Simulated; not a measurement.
Input and command of a plane-wave DFT calculation:

```yaml
crystal:
  lattice:
    - [4.876118897, 4.876118897, 4.876118897]
    - [-4.876118897, -4.876118897, 4.876118897]
    - [4.876118897, -4.876118897, -4.876118897]
  atoms:
    - { symbol: Be, position: [0.75, 0.25, -0.0375424538], spin: 0.2 }
    - { symbol: Be, position: [-0.003131964, -0.0044409763, -0.003131964] }
    - { symbol: Be, position: [0.75, 0.4624575462, 0.75], spin: 0.2 }
    - { symbol: Be, position: [-0.0375424538, 0.25, 0.75], spin: 0.2 }
    - { symbol: Be, position: [0.2486909877, 0.003131964, 0.75] }
    - { symbol: Be, position: [0.2513090123, 0.7513090123, 0.0044409763] }
    - { symbol: Be, position: [0.4955590237, 0.496868036, -0.003131964] }
    - { symbol: Be, position: [0.75, 0.003131964, 0.2486909877] }
    - { symbol: Be, position: [0.75, 0.7486909877, 0.503131964] }
    - { symbol: Be, position: [-0.003131964, 0.496868036, 0.4955590237] }
    - { symbol: Be, position: [0.2486909877, 0.25, 0.503131964] }
    - { symbol: Be, position: [0.5375424538, 0.0375424538, 0.5375424538], spin: 0.2 }
    - { symbol: Be, position: [0.503131964, 0.7486909877, 0.75] }
    - { symbol: Be, position: [0.0044409763, 0.7513090123, 0.2513090123] }
    - { symbol: Be, position: [0.2513090123, 0.5044409763, 0.2513090123] }
    - { symbol: Be, position: [0.503131964, 0.25, 0.2486909877] }
    - { symbol: O, position: [0.75, 0.25, 0.75], spin: 0.2 }
    - { symbol: S, position: [-0.0053126098, 0.0042706416, 0.75] }
    - { symbol: S, position: [0.75, 0.4946873902, 0.5042706416] }
    - { symbol: S, position: [-0.0053126098, 0.25, 0.5042706416] }
    - { symbol: S, position: [0.2595832513, 0.0053126098, 0.5053126098] }
    - { symbol: S, position: [0.25, 0.75, 0.75] }
    - { symbol: S, position: [0.5042706416, 0.4946873902, 0.75] }
    - { symbol: S, position: [0.75, 0.0042706416, -0.0053126098] }
    - { symbol: S, position: [0.75, 0.75, 0.25] }
    - { symbol: S, position: [-0.0042706416, 0.4957293584, 0.2404167487] }
    - { symbol: S, position: [0.25, 0.25, 0.25] }
    - { symbol: S, position: [0.5053126098, 0.0053126098, 0.2595832513] }
    - { symbol: S, position: [0.5053126098, 0.7595832513, 0.5053126098] }
    - { symbol: S, position: [-0.0042706416, 0.7404167487, -0.0042706416] }
    - { symbol: S, position: [0.2404167487, 0.4957293584, -0.0042706416] }
    - { symbol: S, position: [0.5042706416, 0.25, -0.0053126098] }
  host:
    lattice:
      - [0.0, 2.4380594485, 2.4380594485]
      - [2.4380594485, 0.0, 2.4380594485]
      - [2.4380594485, 2.4380594485, 0.0]
    atoms:
      - { symbol: Be, position: [0.0, 0.0, 0.0] }
      - { symbol: S, position: [0.75, 0.75, 0.75] }
total_charge: -1
basis:
  ecutwfc: 420
  xc_grid: 2
kpoints:
  mp_grid: { grid: [2, 2, 2], shift: [0.5, 0.5, 0.5] }
hamiltonian:
  xc: pbe
scf:
  occupations: { method: gaussian, width: 0.01 }
output:
  forces: true
  stress: false
  eigenvalues: true
  populations: true
  charged_corrections:
    defect_position: [0.75, 0.25, 0.75]
    epsilon: [[7.282, 0.0, 0.0], [0.0, 7.282, 0.0], [0.0, 0.0, 7.282]]
magnetization:
  spin_polarized: true
relax:
  adjacent_minimum: "off"
  f_tol: 0.025
  max_steps: 45
```

```bash
dft run input.yaml --threads 4 --pin off --max-ram 6144MiB --backend cpu --events-out ev --progress --plain --runs-dir out
```

Processor: Arm Neoverse V1, 4 threads, on a host shared with other jobs.

Question: Estimate time, memory and problem size.

Answer: About 21 s on 4 threads of Arm Neoverse V1, with other jobs on the host, peak memory 1.2 GiB. It solves 97 bands at 2 k points (the mesh reduced by the symmetry that the task leaves, which can be less than the crystal's) with about 8949 plane waves, in 17 SCF iterations over 2 ionic steps.
